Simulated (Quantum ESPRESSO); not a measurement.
# MgSe (P6_3mc) in Quantum ESPRESSO: equation of state

How stiff is MgSe in PBE, and what volume does it want? The cell is scaled to several volumes.

Everything below comes from runs of Quantum ESPRESSO 7.5. Logs are shortened: lines on timing, memory, paths and dates and some standing lists are left out, and cuts for length are marked.

## (1) The structure

The structure is hexagonal, space group P6_3mc (No. 186). Conventional cell: a = 4.221 Å, b = 4.221 Å, c = 6.817 Å, α = 90.00°, β = 90.00°, γ = 120.00°. Se (site symmetry 3m) has 4 Mg at 2.57 to 2.58 Å as nearest neighbours. Mg (site symmetry 3m) has 4 Se at 2.57 to 2.58 Å as nearest neighbours.

The cell comes from a database or a generator and needn't be the stable form of this composition.

## (2) Single point, PBE, 24.72 Å³/atom

pw.in reads:

```
&CONTROL
  calculation = 'scf'
  prefix = 'pwscf'
  outdir = './tmp'
  pseudo_dir = './pseudo'
  tprnfor = .true.
  tstress = .true.
  disk_io = 'nowf'
/
&SYSTEM
  ibrav = 0
  nat = 4
  ntyp = 2
  ecutwfc = 55
  ecutrho = 440
  nbnd = 14
  occupations = 'smearing'
  smearing = 'fd'
  degauss = 0.00367493
/
&ELECTRONS
  conv_thr = 8d-10
  electron_maxstep = 120
  mixing_beta = 0.5
/
ATOMIC_SPECIES
Se    78.9710 Se_pbe_v1.uspp.F.UPF
Mg    24.3050 Mg.pbe-n-kjpaw_psl.0.3.0.UPF
CELL_PARAMETERS angstrom
   4.1352906405    0.0000000000    0.0000000000
  -2.0676453203    3.5812667468    0.0000000000
   0.0000000000    0.0000000000    6.6775620933
ATOMIC_POSITIONS crystal
Se     0.3333333333    0.6666666667    0.3766877600
Se     0.6666666667    0.3333333333    0.8766877600
Mg     0.3333333333    0.6666666667    0.9983122400
Mg     0.6666666667    0.3333333333    0.4983122400
K_POINTS automatic
7 7 4 0 0 0
```

Potentials or basis: SSSP 1.3 efficiency PBE.

The run is started by

```
$ OMP_NUM_THREADS=1 pw.x -in pw.in > pw.out
```

pw.out:

```text
This program is part of the open-source Quantum ESPRESSO suite
     for quantum simulation of materials; please cite
         "P. Giannozzi et al., J. Phys.:Condens. Matter 21 395502 (2009);
         "P. Giannozzi et al., J. Phys.:Condens. Matter 29 465901 (2017);
         "P. Giannozzi et al., J. Chem. Phys. 152 154105 (2020);
     in publications or presentations arising from this work. More details at

     file Mg.pbe-n-kjpaw_psl.0.3.0.UPF: wavefunction(s)  3S renormalized
     Message from routine setup:
     using ibrav=0 with symmetry is DISCOURAGED, use correct ibrav instead

     G-vector sticks info
     --------------------
     sticks:   dense  smooth     PW     G-vecs:    dense   smooth      PW
     Sum        1843     925    265               103915    36803    5659

     Using Slab Decomposition

     bravais-lattice index     =            0
     lattice parameter (alat)  =       7.8146  a.u.
     unit-cell volume          =     667.3555 (a.u.)^3
     number of atoms/cell      =            4
     number of atomic types    =            2
     number of electrons       =        16.00
     number of Kohn-Sham states=           14
     kinetic-energy cutoff     =      55.0000  Ry
     charge density cutoff     =     440.0000  Ry
     scf convergence threshold =      8.0E-10
     mixing beta               =       0.5000
     number of iterations used =            8  plain     mixing
     Exchange-correlation= SLA  PW   PBX  PBC
                           (   1   4   3   4   0   0   0)

     celldm(1)=   7.814567  celldm(2)=   0.000000  celldm(3)=   0.000000
     celldm(4)=   0.000000  celldm(5)=   0.000000  celldm(6)=   0.000000

     crystal axes: (cart. coord. in units of alat)
               a(1) = (   1.000000   0.000000   0.000000 )
               a(2) = (  -0.500000   0.866025   0.000000 )
               a(3) = (   0.000000   0.000000   1.614775 )

     reciprocal axes: (cart. coord. in units 2 pi/alat)
               b(1) = (  1.000000  0.577350 -0.000000 )
               b(2) = (  0.000000  1.154701  0.000000 )
               b(3) = (  0.000000 -0.000000  0.619281 )

     PseudoPot. # 1 for Se read from file:
     Se_pbe_v1.uspp.F.UPF
     Pseudo is Ultrasoft + core correction, Zval =  6.0
     Generated by new atomic code, or converted to UPF format
     Using radial grid of  877 points,  6 beta functions with:
                l(1) =   0
                l(2) =   0
                l(3) =   1
                l(4) =   1
                l(5) =   2
                l(6) =   2
     Q(r) pseudized with  8 coefficients,  rinner =    1.300   1.300   1.300
                                                       1.300   1.300

     PseudoPot. # 2 for Mg read from file:
     Mg.pbe-n-kjpaw_psl.0.3.0.UPF
     Pseudo is Projector augmented-wave + core cor, Zval =  2.0
     Generated using "atomic" code by A. Dal Corso  v.5.0.99 svn rev. 10869
     Shape of augmentation charge: PSQ
     Using radial grid of 1129 points,  4 beta functions with:
                l(1) =   0
                l(2) =   0
                l(3) =   1
                l(4) =   1
     Q(r) pseudized with 0 coefficients

     atomic species   valence    mass     pseudopotential
     Se                6.00    78.97100     Se( 1.00)
     Mg                2.00    24.30500     Mg( 1.00)

     12 Sym. Ops. (no inversion) found ( 6 have fractional translation)

   Cartesian axes

     site n.     atom                  positions (alat units)
         1        Se     tau(   1) = (  -0.0000000   0.5773503   0.6082658  )
         2        Se     tau(   2) = (   0.5000000   0.2886751   1.4156531  )
         3        Mg     tau(   3) = (  -0.0000000   0.5773503   1.6120492  )
         4        Mg     tau(   4) = (   0.5000000   0.2886751   0.8046619  )

     number of k points=    24  Fermi-Dirac smearing, width (Ry)=  0.0037
                       cart. coord. in units 2pi/alat
        k(    1) = (   0.0000000   0.0000000   0.0000000), wk =   0.0102041
        k(    2) = (   0.0000000   0.0000000   0.1548204), wk =   0.0204082
        k(    3) = (   0.0000000   0.0000000  -0.3096407), wk =   0.0102041
        k(    4) = (   0.0000000   0.1649572   0.0000000), wk =   0.0612245
        k(    5) = (   0.0000000   0.1649572   0.1548204), wk =   0.1224490
        k(    6) = (   0.0000000   0.1649572  -0.3096407), wk =   0.0612245
[... 16 lines left out ...]
        k(   23) = (   0.2857143   0.4948717   0.1548204), wk =   0.1224490
        k(   24) = (   0.2857143   0.4948717  -0.3096407), wk =   0.0612245

     Dense  grid:   103915 G-vectors     FFT dimensions: (  54,  54,  90)

     Smooth grid:    36803 G-vectors     FFT dimensions: (  40,  40,  60)

     Initial potential from superposition of free atoms

     starting charge      15.9980, renormalised to      16.0000
     Starting wfcs are   16 randomized atomic wfcs

     Self-consistent Calculation

     iteration #  1     ecut=    55.00 Ry     beta= 0.50
     Davidson diagonalization with overlap
     ethr =  1.00E-02,  avg # of iterations =  4.2

     total energy              =    -154.76511601 Ry
     estimated scf accuracy    <       0.17342513 Ry

     iteration #  2     ecut=    55.00 Ry     beta= 0.50
     Davidson diagonalization with overlap
     ethr =  1.08E-03,  avg # of iterations =  2.2

     total energy              =    -154.80021545 Ry
     estimated scf accuracy    <       0.00870087 Ry

     iteration #  3     ecut=    55.00 Ry     beta= 0.50
     Davidson diagonalization with overlap
     ethr =  5.44E-05,  avg # of iterations =  4.6

     total energy              =    -154.80113414 Ry
     estimated scf accuracy    <       0.00205320 Ry

     iteration #  4     ecut=    55.00 Ry     beta= 0.50
     Davidson diagonalization with overlap
     ethr =  1.28E-05,  avg # of iterations =  3.8

     total energy              =    -154.80141467 Ry
     estimated scf accuracy    <       0.00002153 Ry

     iteration #  5     ecut=    55.00 Ry     beta= 0.50
     Davidson diagonalization with overlap
     ethr =  1.35E-07,  avg # of iterations =  9.5

     total energy              =    -154.80162985 Ry
     estimated scf accuracy    <       0.00000125 Ry

     iteration #  6     ecut=    55.00 Ry     beta= 0.50
     Davidson diagonalization with overlap
     ethr =  7.82E-09,  avg # of iterations =  4.3

     total energy              =    -154.80163032 Ry
     estimated scf accuracy    <       0.00000030 Ry

     iteration #  7     ecut=    55.00 Ry     beta= 0.50
     Davidson diagonalization with overlap
     ethr =  1.88E-09,  avg # of iterations =  3.2

     total energy              =    -154.80163043 Ry
     estimated scf accuracy    <       0.00000002 Ry

     iteration #  8     ecut=    55.00 Ry     beta= 0.50
     Davidson diagonalization with overlap
     ethr =  1.07E-10,  avg # of iterations =  4.8

     End of self-consistent calculation

          k = 0.0000 0.0000 0.0000 (  4619 PWs)   bands (ev):

    -9.1688  -8.4958  -0.7635   2.1848   2.1848   2.6553   2.6553   2.7212
     5.6598   6.8307   9.6502   9.6502  10.2363  10.7209

          k = 0.0000 0.0000 0.1548 (  4590 PWs)   bands (ev):

    -9.0822  -8.6087  -0.3957   1.8916   2.2490   2.2490   2.5814   2.5814
     6.4449   6.9821   9.6295   9.6298   9.8731  11.0807

          k = 0.0000 0.0000-0.3096 (  4578 PWs)   bands (ev):

    -8.8583  -8.8583   0.5898   0.5898   2.4104   2.4104   2.4104   2.4104
     7.1575   7.1575   9.8317   9.8318   9.9439   9.9439

          k = 0.0000 0.1650 0.0000 (  4600 PWs)   bands (ev):

    -9.0737  -8.4473  -0.6033   1.4949   1.9042   2.0004   2.5934   2.6302
     6.5110   7.5307   9.1928   9.9256  10.0515  10.5525

          k = 0.0000 0.1650 0.1548 (  4600 PWs)   bands (ev):

    -8.9921  -8.5510  -0.2930   1.4111   1.6701   2.0782   2.3988   2.4962
     7.0241   7.6851   9.2160   9.4335   9.8434  10.0384

          k = 0.0000 0.1650-0.3096 (  4596 PWs)   bands (ev):

    -8.7824  -8.7824   0.5057   0.5057   1.9853   1.9853   2.2776   2.2776
     7.7747   7.7747   8.9226   8.9226  10.3406  10.3417

          k = 0.0000 0.3299 0.0000 (  4616 PWs)   bands (ev):

    -8.8313  -8.3478  -0.1875   0.3797   0.8302   1.6689   2.3133   2.4224
     7.3574   7.6409   8.6014   9.8795  10.0436  10.4286

          k = 0.0000 0.3299 0.1548 (  4582 PWs)   bands (ev):

    -8.7657  -8.4244  -0.2121   0.4188   0.9294   1.7635   2.2488   2.2927
     7.1044   7.7514   8.8777   9.3813  10.3910  10.3967

          k = 0.0000 0.3299-0.3096 (  4596 PWs)   bands (ev):

    -8.6005  -8.6005   0.0026   0.0026   1.6965   1.6965   2.0111   2.0111
     7.4198   7.4198   8.9790   8.9790  10.7948  10.7949

          k = 0.0000 0.4949 0.0000 (  4590 PWs)   bands (ev):

    -8.5801  -8.3030  -0.4315   0.1221   0.5254   1.4489   1.8092   2.2805
     6.9790   7.5412   8.0702   9.7148  10.5952  10.9921

          k = 0.0000 0.4949 0.1548 (  4611 PWs)   bands (ev):

    -8.5396  -8.3434  -0.5771  -0.1870   1.0246   1.5513   2.0096   2.1343
     6.7478   7.1636   8.8453   9.0764  10.1960  10.8431

          k = 0.0000 0.4949-0.3096 (  4598 PWs)   bands (ev):

    -8.4414  -8.4414  -0.5431  -0.5431   1.7895   1.7895   1.8216   1.8216
     6.9048   6.9048   8.4805   8.4805  11.4724  11.8925

          k = 0.1429 0.2474 0.0000 (  4585 PWs)   bands (ev):

    -8.9040  -8.3730  -0.3059   0.8515   0.9218   1.7669   2.3068   2.4287
     7.5071   8.3580   8.7139   8.9699   9.8616  10.2354

          k = 0.1429 0.2474 0.1548 (  4599 PWs)   bands (ev):

    -8.8330  -8.4584  -0.1726   0.7024   1.1301   1.7117   2.1843   2.3631
     7.5317   8.4548   8.7618   8.9011   9.7533  10.4043

          k = 0.1429 0.2474-0.3096 (  4586 PWs)   bands (ev):

    -8.6528  -8.6528   0.2119   0.2119   1.7077   1.7077   2.0018   2.0018
     8.0078   8.0078   8.9008   8.9008   9.9618   9.9618

          k = 0.1429 0.4124 0.0000 (  4602 PWs)   bands (ev):

    -8.6482  -8.3039  -0.0927   0.2205   0.4699   1.2367   1.9782   2.0051
     7.7885   7.9915   8.4263   9.6810   9.8652  10.7312

          k = 0.1429 0.4124 0.1548 (  4600 PWs)   bands (ev):

    -8.5992  -8.3558  -0.3062   0.0189   0.9663   1.2979   1.7983   2.1980
     7.3707   8.1162   8.5132   9.4522  10.0449  10.4370

          k = 0.1429 0.4124-0.3096 (  4608 PWs)   bands (ev):

    -8.4790  -8.4790  -0.2873  -0.2873   1.3890   1.3890   1.9550   1.9550
     7.5082   7.5082   9.0184   9.0184  10.3246  10.3246

          k = 0.1429 0.5774 0.0000 (  4602 PWs)   bands (ev):

    -8.4917  -8.3074  -0.3945   0.1163   0.7337   1.0320   1.6121   1.8529
     7.4036   7.7389   8.5441   9.7611  10.7179  10.8827

          k = 0.1429 0.5774 0.1548 (  4599 PWs)   bands (ev):

    -8.4632  -8.3327  -0.5285  -0.1945   0.8882   1.4254   1.6027   2.0025
     7.1042   7.8632   8.9605   8.9751   9.5971  11.6509

          k = 0.1429 0.5774-0.3096 (  4596 PWs)   bands (ev):

    -8.3965  -8.3965  -0.5257  -0.5257   1.2231   1.2231   2.0320   2.0320
     7.2732   7.2732   8.7729   8.7729  10.3373  10.3373

          k = 0.2857 0.4949 0.0000 (  4579 PWs)   bands (ev):

    -8.4495  -8.3129  -0.0315   0.0895   0.5450   0.9100   1.3893   1.5460
     7.1656   9.2580   9.6384   9.7540   9.9393  10.6762

          k = 0.2857 0.4949 0.1548 (  4592 PWs)   bands (ev):

    -8.4276  -8.3309  -0.2077  -0.1539   0.4792   1.1530   1.4926   1.9382
     7.6016   8.2728   9.0269   9.2900  10.3047  10.9114

          k = 0.2857 0.4949-0.3096 (  4592 PWs)   bands (ev):

    -8.3772  -8.3772  -0.3448  -0.3448   0.7500   0.7500   2.0947   2.0947
     7.7624   7.7624   8.9588   8.9588  10.6011  10.6011

     the Fermi energy is     4.1195 ev

!    total energy              =    -154.80163045 Ry
     estimated scf accuracy    <          7.7E-10 Ry
     smearing contrib. (-TS)   =      -0.00000000 Ry
     internal energy E=F+TS    =    -154.80163045 Ry

     The total energy is F=E-TS. E is the sum of the following terms:
     one-electron contribution =       0.95522397 Ry
     hartree contribution      =       6.53655061 Ry
     xc contribution           =     -62.93180164 Ry
     ewald contribution        =     -36.77090374 Ry
     one-center paw contrib.   =     -62.59069965 Ry

     convergence has been achieved in   8 iterations

     Forces acting on atoms (cartesian axes, Ry/au):

     atom    1 type  1   force =     0.00000000    0.00000000    0.00070698
     atom    2 type  1   force =     0.00000000    0.00000000    0.00070698
     atom    3 type  2   force =     0.00000000    0.00000000   -0.00070698
     atom    4 type  2   force =     0.00000000    0.00000000   -0.00070698

     Total force =     0.001414     Total SCF correction =     0.000003

     Computing stress (Cartesian axis) and pressure

          total   stress  (Ry/bohr**3)                   (kbar)     P=       45.20
   0.00030920   0.00000000  -0.00000000           45.49        0.00       -0.00
   0.00000000   0.00030920  -0.00000000            0.00       45.49       -0.00
  -0.00000000  -0.00000000   0.00030347           -0.00       -0.00       44.64

=------------------------------------------------------------------------------=
   JOB DONE.
=------------------------------------------------------------------------------=
```

It took 37 s on 1 thread of Arm Neoverse V1, shared host; peak memory 0.42 GiB.

Results:

| Property | Result |
| --- | --- |
| Free energy | -2106.1835 eV |
| Pressure | 4.5 GPa |
| Largest force | 0.018 eV/Å |
| Band gap on the k mesh | 2.94 eV, direct |

## (3) Single point, PBE, 25.25 Å³/atom

pw.in: that of step 2 with these lines changed.

```diff
@@ -29,5 +29,5 @@
 CELL_PARAMETERS angstrom
-   4.1352906405    0.0000000000    0.0000000000
-  -2.0676453203    3.5812667468    0.0000000000
-   0.0000000000    0.0000000000    6.6775620933
+   4.1644133651    0.0000000000    0.0000000000
+  -2.0822066826    3.6064877661    0.0000000000
+   0.0000000000    0.0000000000    6.7245887279
 ATOMIC_POSITIONS crystal
```

Potentials or basis: SSSP 1.3 efficiency PBE.

The run is started by

```
$ OMP_NUM_THREADS=1 pw.x -in pw.in > pw.out
```

Run time: 38 s. Hardware: 1 thread of Arm Neoverse V1, shared host; peak memory 0.43 GiB.

Results (log left out):

```yaml
Free_energy: -2106.2344 eV
Pressure: 3.2 GPa
Largest_force: 0.016 eV/Å
Band_gap_on_the_k_mesh: 2.84 eV, direct
```

## (4) Single point, PBE, 25.78 Å³/atom

pw.in: that of step 3 with these lines changed.

```diff
@@ -29,5 +29,5 @@
 CELL_PARAMETERS angstrom
-   4.1644133651    0.0000000000    0.0000000000
-  -2.0822066826    3.6064877661    0.0000000000
-   0.0000000000    0.0000000000    6.7245887279
+   4.1931343649    0.0000000000    0.0000000000
+  -2.0965671825    3.6313608815    0.0000000000
+   0.0000000000    0.0000000000    6.7709666674
 ATOMIC_POSITIONS crystal
```

The run is started by

```
$ OMP_NUM_THREADS=1 pw.x -in pw.in > pw.out
```

It took 39 s on 1 thread of Arm Neoverse V1, shared host; peak memory 0.44 GiB.

The run converged. Its results:

```yaml
Free_energy: -2106.2693 eV
Pressure: 2.1 GPa
Largest_force: 0.013 eV/Å
Band_gap_on_the_k_mesh: 2.75 eV, direct
```

## (5) Single point, PBE, 26.30 Å³/atom

pw.in: that of step 4 with these lines changed.

```diff
@@ -29,5 +29,5 @@
 CELL_PARAMETERS angstrom
-   4.1931343649    0.0000000000    0.0000000000
-  -2.0965671825    3.6313608815    0.0000000000
-   0.0000000000    0.0000000000    6.7709666674
+   4.2214672133    0.0000000000    0.0000000000
+  -2.1107336067    3.6558978480    0.0000000000
+   0.0000000000    0.0000000000    6.8167178300
 ATOMIC_POSITIONS crystal
```

The run is started by

```
$ OMP_NUM_THREADS=1 pw.x -in pw.in > pw.out
```

It took 44 s on 1 thread of Arm Neoverse V1, shared host; peak memory 0.44 GiB.

It converged, with:

```yaml
Free_energy: -2106.2897 eV
Pressure: 1.0 GPa
Largest_force: 0.011 eV/Å
Band_gap_on_the_k_mesh: 2.66 eV, direct
```

## (6) Single point, PBE, 26.83 Å³/atom

pw.in: that of step 5 with these lines changed.

```diff
@@ -29,5 +29,5 @@
 CELL_PARAMETERS angstrom
-   4.2214672133    0.0000000000    0.0000000000
-  -2.1107336067    3.6558978480    0.0000000000
-   0.0000000000    0.0000000000    6.8167178300
+   4.2494247646    0.0000000000    0.0000000000
+  -2.1247123823    3.6801097976    0.0000000000
+   0.0000000000    0.0000000000    6.8618629723
 ATOMIC_POSITIONS crystal
```

Potentials or basis: SSSP 1.3 efficiency PBE.

The run is started by

```
$ OMP_NUM_THREADS=1 pw.x -in pw.in > pw.out
```

Wall time 41 s (1 thread of Arm Neoverse V1, shared host); peak memory 0.45 GiB.

The run converged. Its results:

```yaml
Free_energy: -2106.2971 eV
Pressure: 0.1 GPa
Largest_force: 0.009 eV/Å
Band_gap_on_the_k_mesh: 2.58 eV, direct
```

## (7) Single point, PBE, 27.35 Å³/atom

pw.in: that of step 6 with these lines changed.

```diff
@@ -29,5 +29,5 @@
 CELL_PARAMETERS angstrom
-   4.2494247646    0.0000000000    0.0000000000
-  -2.1247123823    3.6801097976    0.0000000000
-   0.0000000000    0.0000000000    6.8618629723
+   4.2770192051    0.0000000000    0.0000000000
+  -2.1385096026    3.7040072841    0.0000000000
+   0.0000000000    0.0000000000    6.9064217727
 ATOMIC_POSITIONS crystal
```

The run is started by

```
$ OMP_NUM_THREADS=1 pw.x -in pw.in > pw.out
```

Run time: 44 s. Hardware: 1 thread of Arm Neoverse V1, shared host; peak memory 0.46 GiB.

The run converged. Its results:

- Free energy: -2106.2926 eV
- Pressure: -0.8 GPa
- Largest force: 0.007 eV/Å
- Band gap on the k mesh: 2.49 eV, direct

## (8) Single point, PBE, 27.88 Å³/atom

pw.in: that of step 7 with these lines changed.

```diff
@@ -29,5 +29,5 @@
 CELL_PARAMETERS angstrom
-   4.2770192051    0.0000000000    0.0000000000
-  -2.1385096026    3.7040072841    0.0000000000
-   0.0000000000    0.0000000000    6.9064217727
+   4.3042621001    0.0000000000    0.0000000000
+  -2.1521310501    3.7276003233    0.0000000000
+   0.0000000000    0.0000000000    6.9504129063
 ATOMIC_POSITIONS crystal
```

The run is started by

```
$ OMP_NUM_THREADS=1 pw.x -in pw.in > pw.out
```

Wall time 41 s (1 thread of Arm Neoverse V1, shared host); peak memory 0.47 GiB.

Results (log left out):

```yaml
Free_energy: -2106.2774 eV
Pressure: -1.5 GPa
Largest_force: 0.005 eV/Å
Band_gap_on_the_k_mesh: 2.41 eV, direct
```

## (9) Equation of state, PBE

Potentials or basis: SSSP 1.3 efficiency PBE.

This step only gathers the single runs of the series.

What came out:

| Property | Result |
| --- | --- |
| Equilibrium volume | 26.88 Å³/atom |
| Bulk modulus at fixed shape and positions | 46 GPa |
| Pressure derivative of the bulk modulus | 4.1 |

Energy against volume, from the lowest point:
```csv
volume (Å³/atom),energy (meV/atom)
24.723,28.40
25.249,15.67
25.775,6.94
26.301,1.84
26.827,0.00
27.353,1.12
27.879,4.92
```

Caveat: the cell was scaled at fixed shape and fractional positions, which overstates the stiffness of a crystal with free parameters, most of all of layers and chains.
